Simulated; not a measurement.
YSi: the effect of functional

YSi:

```
Y Si
1.0
     2.14330   -5.28377    0.00000
     2.14330    5.28377    0.00000
     0.00000    0.00000    3.83365
Y Si
2 2
Cartesian
  2.1433 -3.7977 0.9584
  2.1433 3.7977 2.8752
  2.1433 -0.7981 0.9584
  2.1433 0.7981 2.8752
```

The cell is a database's computed one.

Alike in all runs:

```yaml
Program: an electronic-structure code
Potentials_or_basis: built-in PAW
k_mesh: 4 × 4 × 4
Occupations: fermi-dirac, width 0.05 eV
Spin: no spin polarisation
```

```tsv
functional	cutoff	pressure (GPa)	largest force (eV/Å)
LDA	420 eV (not typed: the program's choice for these potentials)	?	?
PBEsol	420 eV (not typed: the program's choice for these potentials)	-2.7	0.11
r2SCAN	500 eV (not typed: the program's choice for these potentials)	0.1	0.08
HSE06	420 eV (not typed: the program's choice for these potentials)	-0.7	0.09
PBE0	420 eV (not typed: the program's choice for these potentials)	-0.9	0.05
r2SCAN0	500 eV (not typed: the program's choice for these potentials)	-0.6	0.06
```

**Question.** What does the run with functional LDA give?

**Answer.** Pressure -4.8 GPa; largest force 0.14 eV/Å.

Caveats: all runs use coarse meshes; the PAW data sets come from PBE, with cores solved anew for the run's functional, which leaves a small shift of forces and pressure; the thresholds are loose for stress (some runs).

Wall-clock times with 4 atoms in the input: PBEsol band structure, 5.2 s; LDA band structure, 7.8 s; r2SCAN band structure, 12 s; PBE0 single point, 36 s; r2SCAN0 single point, 58 s; HSE06 band structure, 6.2 min. They ran on 2 threads of Arm Neoverse V1. This isn't a like-for-like benchmark. The hosts were shared, and the program was a development build.
